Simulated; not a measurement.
Runs of the program on EuO. The structure is cubic, space group Fm-3m (No. 225). Conventional cell: a = 5.144 Å, b = 5.144 Å, c = 5.144 Å, α = 90.00°, β = 90.00°, γ = 90.00°. Eu (site symmetry m-3m) is surrounded by 6 O at 2.57 Å. Around O (site symmetry m-3m) lie 6 Eu at 2.57 Å.

```tsv
task	level	cell	k mesh	cutoff (eV)	smearing	points for each segment of the path	mesh quality	gap on the mesh (eV)	pressure (GPa)	moment (μB)	relaxed volume (Å³/atom)
relaxation of cell and atoms	BLYP+D4	relaxed	9 × 9 × 9	420	fermi-dirac 0.05 eV	-	not flagged	none	0.0	6.92	(c)
band structure	r2SCAN50	as given	5 × 5 × 5	500	fermi-dirac 0.05 eV	4	coarse	4.64	(a)	7.00	-
single point	PBE	as given	9 × 9 × 9	420	gaussian 0.029 eV	-	not flagged	none	-4.1	6.98	-
single point	PBE	as given	9 × 9 × 9	420	gaussian 0.03 eV	-	not flagged	none	-4.1	6.98	-
band structure	HF	as given	5 × 5 × 5	420	fermi-dirac 0.05 eV	4	coarse	10.80	(b)	7.00	-
relaxation of cell and atoms	PBEsol0	relaxed	5 × 5 × 5	420	fermi-dirac 0.05 eV	-	coarse	0.97	0.0	7.00	16.20
```

Alike in all rows: potentials or basis built-in PAW; spin collinear, ferromagnetic start.

Problem. Estimate the missing entries.

Solution. (a) -0.7; (b) 8.8; (c) 16.19.

Caveats: some runs use coarse meshes; spin-orbit coupling is left out, which moves the levels of the heavy elements; a cell with one magnetic atom can't hold antiferromagnetic order, which such compounds often take; the PAW data sets come from PBE, with cores solved anew for the run's functional, which leaves a small shift of forces and pressure (some runs); without U or exact exchange the f levels are misplaced, which can close gaps and shift moments and volumes (some runs); the magnetic or orbital state may not be the lowest (some runs); the plane-wave basis is chosen anew once the cell has moved, so the energies of steps on either side of that aren't comparable (some runs); the k mesh misses the band edges, so the gap on the mesh is wider than the one along the path (some runs).

A k mesh can miss the band edges, and the runs leave out spin-orbit coupling on Eu.

A gap of «none» marks a metal or a gap under the smearing width.

Wall-clock times with 2 atoms in the input: PBE single point (2 runs), 2.1 to 3.2 s each; BLYP+D4 cell relaxation, 10 s; HF band structure, 1.8 min; PBEsol0 cell relaxation, 2.7 min; r2SCAN50 band structure, 3.3 min. They ran on 2 threads of AMD EPYC 9R45 (Zen 5) or Intel Xeon Platinum 8488C (Sapphire Rapids). Launch command: `dft run input.yaml --threads 2 --pin off --max-ram 5632MiB --backend cpu --events-out ev --progress --plain --runs-dir out`. This isn't a like-for-like benchmark. The hosts were shared, and the program was a development build.
